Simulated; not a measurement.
## MgTe under strains and displacements

Computed with an electronic-structure code, DFT PBE, scalar-relativistic, plane waves, PAW.

Plane waves to 420 eV, a k mesh through Γ of 9×9×4 on the computed 4-atom cell and Gaussian smearing (0.02 eV); no spin polarisation.

Reference cell:

```xyz
4
Lattice="4.2143 0.0000 0.0000 -2.1071 3.6497 0.0000 0.0000 0.0000 6.8621" Properties=species:S:1:pos:R:3 pbc="T T T"
Mg    0.0000    0.0000    3.4311
Mg    0.0000    0.0000    0.0000
Te    0.0000    2.4331    1.7155
Te    2.1072    1.2166    5.1466
```

Each variant moves atoms of this cell by the vectors given, if any (Å), and then applies a symmetric strain (tensor components, Cartesian axes). The reference cell isn't relaxed at this level. Energies are per atom at zero smearing, counted from the lowest variant. Pressure is positive in compression.

1. strain (xx yy zz yz xz xy, %) 5.42 1.85 -5.37 0.00 0.00 -5.36; moves: Mg1 (0.026, -0.090, -0.134); Mg2 (0.026, -0.090, 0.134); Te3 (-0.243, -0.117, 0.000); Te4 (0.190, 0.297, 0.000)
2. strain (xx yy zz yz xz xy, %) 1.59 1.59 7.59 0.00 0.00 0.00
3. strain (xx yy zz yz xz xy, %) -1.09 -1.09 -2.59 0.00 0.00 0.00
4. no strain; moves: Mg1 (0.000, 0.090, 0.000)
5. strain (xx yy zz yz xz xy, %) 5.78 4.78 2.28 0.00 0.00 -0.93; moves: Mg1 (0.181, -0.014, 0.049); Mg2 (-0.181, 0.014, 0.049); Te3 (0.107, -0.276, -0.049); Te4 (-0.107, 0.276, -0.049)
6. no strain; moves: Mg2 (0.000, 0.150, 0.000)

| result | ΔE (meV/atom) | P (GPa) | largest force (eV/Å) | gap on mesh (eV) |
| --- | --- | --- | --- | --- |
| A | 0.0 | 0.60 | 0.19 | 0.85 |
| B | 107.9 | -2.29 | 0.74 | 0.50 |
| C | 3.8 | 0.71 | 0.32 | 0.86 |
| D | 41.7 | -3.57 | 0.00 | 0.65 |
| E | 179.8 | 2.01 | 1.34 | 0.48 |
| F | 12.5 | 3.14 | 0.00 | 0.77 |

Q: Which variant gave which result?

A: A is 4, B is 5, C is 6, D is 2, E is 1, F is 3.

Spin-orbit coupling is left out, which matters for the bands of heavy elements. An odd mesh misses points on the zone edge, so a gap read on it can be too wide.

This form isn't the usual stable structure of the compound.

Time and hardware: 6 timed runs behind this (PBE single point; inputs of 4 atoms) took 12 to 63 s of wall time each (median 42 s), on one thread (processor not recorded). Launch command: `dft run input.yaml --threads 1 --pin off --max-ram 1331MiB --backend cpu --events-out ev --progress --plain --runs-dir out`. The program was a development build.
